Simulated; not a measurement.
An 8-atom cell of Cd₄Te₃Se (R3m) from a materials database, relaxed with r2SCAN. It is trigonal, R3m (No. 160); conventional cell a = 4.565 Å, c = 44.682 Å, 33.60 Å³ an atom. Cd is surrounded by 1 Se at 2.66 Å and 3 Te at 2.82 Å; Cd is surrounded by 3 Se at 2.74 Å and 1 Te at 2.84 Å; Cd is surrounded by 4 Te at 2.82–2.83 Å; Te is surrounded by 4 Cd at 2.82–2.84 Å; Te is surrounded by 4 Cd at 2.82–2.83 Å; Se is surrounded by 4 Cd at 2.66–2.74 Å.

```
Cd Te Se
1.0
     2.28247    1.31779   14.89389
    -2.28247    1.31779   14.89389
     0.00000   -2.63557   14.89389
Cd Te Se
4 3 1
Cartesian
  0.0000 0.0000 44.5179
  0.0000 0.0000 11.3379
  0.0000 0.0000 22.3915
  0.0000 0.0000 33.4529
  0.0000 0.0000 8.4961
  0.0000 0.0000 19.5601
  0.0000 0.0000 30.6219
  0.0000 0.0000 41.8596
```

The questions ask for values computed with an electronic-structure code on this geometry. Spin-unpolarised throughout; all numbers are computed.

Given (6×6×6 mesh): r2SCAN gives a direct gap of 0.79 eV at Γ.

Task: How does the gap change from r2SCAN to PBE (6×6×6)?

Result: PBE gives a direct gap of 0.35 eV at Γ. The gap differs by -0.44 eV from r2SCAN's.

Task: Estimate the gap with HSE06 on 4×4×4.

Result: The HSE06 gap is direct at Γ: 1.17 eV. The gap differs by +0.38 eV from r2SCAN's.

Task: What does PBE0 give for the gap (4×4×4 mesh)?

Result: The PBE0 gap is direct at Γ: 1.78 eV. The gap differs by +0.98 eV from r2SCAN's.

Task: Roughly how does the cost of the PBE0 run (4×4×4) compare with r2SCAN's (6×6×6)?

Result: About 12 times as much (30 core-minutes against 2.7 core-minutes, on 4 threads of Arm Neoverse V2, on a shared host).

No spin-orbit coupling is included; it can move band edges with weight on the heavy atoms by tenths of an eV.
